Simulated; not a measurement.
Here is a calculation.

Contents of input.yaml:

```yaml
crystal:
  lattice:
    - [3.559, 0.0, 0.0]
    - [-1.7795, 3.0821844121, 0.0]
    - [0.0, 0.0, 6.22]
  atoms:
    - { symbol: Se, position: [0.6666666667, 0.3333333333, 0.75] }
    - { symbol: Se, position: [0.3333333333, 0.6666666667, 0.25] }
    - { symbol: Ti, position: [0.0, 0.0, 0.5] }
    - { symbol: Ti, position: [0.0, 0.0, 0.0] }
hamiltonian:
  xc: pbe
  pseudopotentials: { kind: paw }
kpoints:
  mp_grid: { grid: [9, 9, 5] }
scf:
  occupations: { method: fermi_dirac, width: 0.05 }
output:
  forces: true
  stress: true
  eigenvalues: true
relax:
  f_tol: 0.01
  max_steps: 40
  cell: { stress_tol: 0.05 }
```

Potentials or basis: built-in PAW.

The run is started by

```bash
$ dft run input.yaml --threads 2 --pin off --max-ram 5632MiB --backend cpu --events-out ev --progress --plain --runs-dir out
```

(1) Estimate the relaxed cell.

(2) Estimate the space group after relaxing (to 0.05 Å).

Results:

(1) a = 3.420 Å, b = 3.420 Å, c = 6.814 Å, α = 90.00°, β = 90.00°, γ = 120.00°.

(2) P6_3/mmc (No. 194).

The PBE cell relaxation behind this (4 atoms in its input) took 26 s (wall time) on 2 threads of Arm Neoverse V1, with a peak memory of 0.4 GiB. The host was shared, so the time is rough. The program was a development build.
